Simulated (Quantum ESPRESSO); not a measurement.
Runs of Quantum ESPRESSO 7.5 on NiS. The structure is hexagonal, space group P6_3/mmc (No. 194). The conventional cell has a = 3.425 Å, b = 3.425 Å, c = 5.340 Å, α = 90.00°, β = 90.00°, γ = 120.00°. Ni (site symmetry -3m) has 6 S at 2.39 Å and 2 Ni at 2.67 Å as nearest neighbours. Around S (site symmetry -6m2) lie 6 Ni at 2.39 Å. 

```csv
task,level,potentials or basis,U,cell,k mesh,cutoff (eV),smearing,iterations,form of the LDA correlation,k mesh for the Wannier functions,start of the occupations,hubbard projectors,gap on the mesh (eV),pressure (GPa),moment (μB)
Wannier functions,LDA,JTH 2.0 LDA,-,as given,7 × 7 × 4,680,fermi-dirac 0.05 eV,0,PW92,5 × 5 × 3,-,-,none,-,0.00
Hubbard U by linear response,LDA+U,JTH 2.0 LDA,Ni d U = 5.3 eV,as given,8 × 8 × 4,680,cold 0.272 eV,-,PW92,-,default,ortho-atomic,none,-,2.55
band structure,PBEsol,GBRV 1.5 PBEsol,-,as given,9 × 9 × 5,612,fermi-dirac 0.05 eV,-,-,-,-,-,none,(b),0.00
band structure,PBEsol,PseudoDojo 0.4.1 SR PBEsol standard,-,as given,9 × 9 × 5,1333,fermi-dirac 0.05 eV,-,-,-,-,-,none,-8.6,0.00
phonons,PBEsol,GBRV 1.5 PBEsol,-,relaxed,6 × 6 × 4,612,cold 0.136 eV,-,-,-,-,-,none,-0.1,0.00
band structure,LDA,GBRV 1.5 LDA,-,as given,9 × 9 × 5,612,fermi-dirac 0.05 eV,-,PZ81,-,-,-,none,(a),0.00
band structure,LDA,PseudoDojo 0.4.1 SR LDA standard,-,as given,9 × 9 × 5,1333,fermi-dirac 0.05 eV,-,PW92,-,-,-,none,-12.6,0.00
phonons,LDA,GBRV 1.5 LDA,-,relaxed,6 × 6 × 4,612,cold 0.2 eV,-,PZ81,-,-,-,none,-0.1,0.00
```

Alike in all rows: spin collinear, ferromagnetic start.

Estimate the missing entries.

(a) -12.3; (b) -8.4.

Caveats: the cutoff lies well under what these potentials need, so the values aren't converged (some runs); the mesh is thin for the phonons of a metal (some runs); on PAW files with symmetry the computed U can be off by some tenths of an eV for atoms off the origin (some runs); the computed U isn't converged in cell size (some runs); levels on the path don't meet those of the self-consistent run (some runs).

A k mesh can miss the band edges.

A gap of «none» marks a metal or a gap under the smearing width.

Not every run made on this cell is shown here.

Cost: 8 timed runs behind this took 5.3 to 41 min of wall time each (median 7.5 min), on 1 to 4 threads or MPI ranks of various Arm Neoverse and Intel Xeon processors. For example: PBEsol band structure (2 runs, 4 atoms), 5.3 to 5.4 min each on 1 to 2 threads or MPI ranks; LDA band structure (2 runs, 4 atoms), 5.9 to 9.1 min each on 1 to 2 threads or MPI ranks; LDA phonon run, 40 min on 4 MPI ranks; PBEsol phonon run, 41 min on 4 MPI ranks. Each time covers all that its run computed. The hosts were shared, so the times are rough.
